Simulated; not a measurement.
## RbAu under changes of volume

One of the cells (34.410 Å³/atom); the others are scaled copies at fixed shape and fractional positions:

```xyz
2
Lattice="4.0980 0.0000 0.0000 0.0000 4.0980 0.0000 0.0000 0.0000 4.0980" Properties=species:S:1:pos:R:3 pbc="T T T"
Au    0.0000    0.0000    0.0000
Rb    2.0490    2.0490    2.0490
```

```yaml
Program: an electronic-structure code
Functional: PBE
Potentials_or_basis: all-electron LAPW, scalar-relativistic
Cutoff: 142 eV (chosen from the basis error)
Basis_error_allowed: 0.0005 eV/atom
k_mesh: 7 × 7 × 7
Occupations: fermi-dirac, width 0.05 eV
Spin: no spin polarisation
```

```csv
volume (Å³/atom),energy over the lowest point (meV/atom),pressure (GPa),gap on the mesh (eV)
32.345,26.98,2.2,1.06
33.034,18.58,1.7,1.07
33.722,11.97,1.3,1.09
34.410,6.97,1.0,1.10
35.098,3.41,0.7,1.11
35.786,?,?,?
36.475,0.00,0.1,1.14
```

Question: What does the run at 35.786 Å³/atom give?

Answer: Energy over the lowest point 1.13 meV/atom; pressure 0.4 GPa; gap on the mesh 1.13 eV.

Worked out: A Birch-Murnaghan fit of order 3 (a polynomial in V^(-2/3)) to the other rows has its minimum at 36.88 Å³/atom, just outside them, with B0 = V·E''(V) = 12.1 GPa and B' = 4.8. It gives 1.13 meV/atom at 35.786 Å³/atom, against the run's 1.13, and -dE/dV = 0.4 GPa, against 0.4. A straight line through the other rows of the gap, of slope 0.663 eV per unit of ln V, gives 1.13 eV, against the run's 1.13.

Energies are extrapolated to zero smearing.

Caveats: spin-orbit coupling is left out, which moves the levels of the heavy elements; an odd mesh through Γ misses points on the zone boundary, where band edges often lie.

Timing: 7 timed runs behind this (PBE single point; inputs of 2 atoms) took 8.1 to 8.3 s of wall time each (median 8.1 s), on one thread of Arm Neoverse V1. Launch command: `dft run input.yaml --threads 1 --pin off --max-ram 3072MiB --backend cpu --events-out ev --progress --plain --runs-dir out`. The hosts were shared with other jobs. The program was a development build.
